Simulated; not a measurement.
Bands of BaAlGeH

```
CELL_PARAMETERS angstrom
4.34484 0.00000 0.00000
-2.17242 3.76274 0.00000
0.00000 0.00000 5.21606
ATOMIC_POSITIONS crystal
Ba 0.00000 0.00000 0.00000
Al 0.66667 0.33333 0.53950
Ge 0.33333 0.66667 0.45510
H 0.66667 0.33333 0.87030
```

Atoms are numbered in the order listed.

The cell is a measured one (Crystallography Open Database entry 4302558); the temperature and pressure of the measurement aren't taken into account, and nothing was relaxed.

No spin–orbit coupling, which matters for the heavy atoms here.

All numbers below come from DFT, PBE, all-electron LAPW, scalar-relativistic.

Sampling and basis: a Γ-centred 8×8×6 k mesh, Fermi–Dirac smearing of 0.02 eV, basis error target 1 meV/atom, no spin polarisation.

Points in fractions of the reciprocal vectors of this cell: Γ (0, 0, 0), M (0.5, 0, 0), K (0.333, 0.333, 0), A (0, 0, 0.5), L (0.5, 0, 0.5), H (0.333, 0.333, 0.5). The path joins them by straight lines in the order Γ–M–K–Γ–A–L–H–A–L; legs that retrace an earlier one aren't tabulated. Energies are in eV from the top of the valence band.

(1) List the levels at K between -14 and 3 eV.

(2) List the levels at H between -14 and 3 eV.

(3) List the levels at M between -14 and 3 eV.

(4) What is the band gap?

Answers

(1) -12.78, -12.67, -12.45, -7.28, -5.57, -3.03, -2.62, -0.67, 1.34, 2.96.

(2) -12.74, -12.61, -12.55, -7.53, -5.80, -2.96, -2.17, -0.38.

(3) -12.95, -12.47, -12.37, -7.51, -5.79, -3.03, -1.06, -0.46, 0.84, 2.46.

(4) 0.84 eV, indirect from the line A (0, 0, 0.5)–L (0.5, 0, 0.5) to M (0.5, 0, 0).

The run behind this (4 atoms in its input) took 98 s (wall time) on one thread (processor not recorded). The program was a development build.
